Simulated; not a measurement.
**Random displacements in HgTe**

These are results of an electronic-structure code, DFT PBEsol, scalar-relativistic, plane waves, PAW, not measurements. Settings: plane waves to 420 eV, k-mesh 6×6×4 (Γ-centred), Gaussian smearing 0.05 eV. Spin–orbit coupling is left out, which can shift energies with elements as heavy as these. No spin polarisation. Energies are free energies at this smearing, counted from the undisturbed cell; pressure is positive in compression.

Zero of the scan (as given, not relaxed at this level; this form isn't the usual structure):

```
Hg Te
1.0
     4.65544    0.00000    0.00000
    -2.32772    4.03173    0.00000
     0.00000    0.00000   10.42319
Hg Te
3 3
Direct
  0.31614 0.31614 0.00000
  0.00000 0.68386 0.66667
  0.68386 0.00000 0.33333
  0.48557 0.48557 0.50000
  0.00000 0.51443 0.16667
  0.51443 0.00000 0.83333
```

The atoms are displaced (Å, in the unstrained cell):

```tsv
atom	ux	uy	uz
Hg1	0.107	-0.234	-0.327
Hg2	-0.231	-0.011	0.147
Hg3	-0.096	-0.018	-0.107
Te4	-0.524	0.235	0.227
Te5	0.131	0.146	0.074
Te6	0.613	-0.118	-0.015
```

Strain (Voigt, engineering shear): (0.0010, 0.0026, -0.0019, -0.0075, 0.0065, -0.0044).

Task: What are the energy change, the stress and the forces?

Result: ΔE = 148.0 meV/atom; stress (xx, yy, zz, yz, xz, xy; compression positive) (-3.54, -2.90, -1.86, 1.17, 0.13, -0.42) GPa.
| atom | Fx (eV/Å) | Fy | Fz |
| --- | --- | --- | --- |
| Hg1 | -0.24 | 0.32 | 0.60 |
| Hg2 | 0.60 | -0.26 | -0.26 |
| Hg3 | 0.04 | 0.13 | -0.09 |
| Te4 | 0.09 | -0.10 | -0.39 |
| Te5 | 0.09 | -0.37 | -0.09 |
| Te6 | -0.58 | 0.27 | 0.23 |

Cost: 1 run of about 0.56 core-minutes, on AMD EPYC 9R45 (Zen 5) (shared hosts).